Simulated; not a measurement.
**Ti3Nb under changes of volume**

One of the cells (17.565 Å³/atom); the others are scaled copies at fixed shape and fractional positions:

```xyz
4
Lattice="-1.9776 1.9776 4.4915 1.9776 -1.9776 4.4915 1.9776 1.9776 -4.4915" Properties=species:S:1:pos:R:3 pbc="T T T"
Nb    0.0000    0.0000    0.0000
Ti    0.0000    0.0000    4.4915
Ti    1.9776    0.0000    2.2458
Ti    0.0000    1.9776    2.2458
```

The cell comes from a database or a generator and needn't be the stable form of this composition.

- Program: an electronic-structure code
- Functional: PBE
- Potentials or basis: built-in PAW
- Cutoff: 420 eV (not typed: the program's choice for these potentials)
- k mesh: 9 × 9 × 9
- Occupations: fermi-dirac, width 0.05 eV
- Spin: no spin polarisation

```tsv
volume (Å³/atom)	energy over the lowest point (meV/atom)	pressure (GPa)
16.511	24.28	8.1
16.863	?	?
17.214	2.05	2.3
17.565	0.00	-0.3
17.917	3.31	-2.6
18.268	11.50	-4.7
18.619	24.14	-6.6
```

**Question.** What does the run at 16.863 Å³/atom give?

**Answer.** Energy over the lowest point 9.96 meV/atom; pressure 5.1 GPa.

Worked out: A Birch-Murnaghan fit of order 3 (a polynomial in V^(-2/3)) to the other rows has its minimum at 17.52 Å³/atom with B0 = V·E''(V) = 123 GPa and B' = 3.5 at fixed shape and positions, which overstates the stiffness. It gives 9.94 meV/atom at 16.863 Å³/atom, against the run's 9.96, and -dE/dV = 5.0 GPa, against 5.1.

Energies are extrapolated to zero smearing.

Cost: 7 timed runs behind this (PBE single point; inputs of 4 atoms) needed 3.9 to 5.4 s of wall time each (median 4.6 s), on 2 threads of Intel Xeon at 2.8 GHz (Skylake/Cascade Lake). Launch command: `dft run input.yaml --threads 2 --pin off --max-ram 5120MiB --backend cpu --events-out ev --progress --plain --runs-dir out`. The hosts were shared with other jobs. The program was a development build.
